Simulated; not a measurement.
**CdS, one cell by several methods**

```
CELL_PARAMETERS angstrom
0.00000 2.75324 2.75324
2.75324 0.00000 2.75324
2.75324 2.75324 0.00000
ATOMIC_POSITIONS crystal
Cd 0.00000 0.00000 0.00000
S 0.50000 0.50000 0.50000
```

Atom numbers follow the list: Cd1, S2.

The conventional cell has a = 5.506 Å, b = 5.506 Å, c = 5.506 Å, α = 90.00°, β = 90.00°, γ = 90.00°. Cd (atom 1) has 6 S at 2.75 Å as nearest neighbours. S (atom 2) is surrounded by 6 Cd at 2.75 Å.

The cell is the one relaxed in the Materials Project (mp-370), not relaxed further here; entries there can be hypothetical.

All numbers are computed: DFT, r2SCAN, PAW with the program's default frozen-core files, scalar-relativistic; DFT, r2SCAN, all-electron PAW with datasets made for the crystal, scalar-relativistic; DFT, r2SCAN, all-electron LAPW, scalar-relativistic.

For PAW: a Γ-centred 9×9×9 k mesh, Fermi–Dirac smearing of 0.02 eV, cutoff 500 eV, no spin polarisation; the PAW files were made with PBE, and the program remakes their frozen cores for this functional. The crystal-made all-electron datasets (AE datasets) take a cutoff of 260 eV at this cell. LAPW targets a basis error of 1 meV/atom. The runs share mesh, smearing and spin set-up. Plane-wave (PAW) pressures include the program's estimate of the Pulay term.

Stress and pressure are positive in compression.

Levels count from the top of the valence band.

| quantity | PAW | AE datasets | LAPW |
| --- | --- | --- | --- |
| pressure (GPa) | -2.24 | -2.23 | -2.23 |
| band gap (eV) | ? | 0.759 | 0.759 |
| highest filled level at U (eV) | -1.352 | -1.352 | -1.352 |
| lowest empty level at U (eV) | 2.570 | 2.575 | 2.575 |
| highest filled level at Γ (eV) | -0.717 | -0.716 | -0.716 |
| lowest empty level at Γ (eV) | 1.463 | 1.469 | 1.468 |
| highest filled level at W (eV) | -2.699 | -2.697 | -2.697 |
| lowest empty level at W (eV) | 3.790 | 3.795 | 3.795 |

(1) Fill in "PAW" for the row "band gap (eV)".

Results:

(1) 0.752.

Run times: 3 timed runs behind this (inputs of 2 atoms) needed 16 to 20 s of wall time each, on one thread (processor not recorded). The program was a development build.
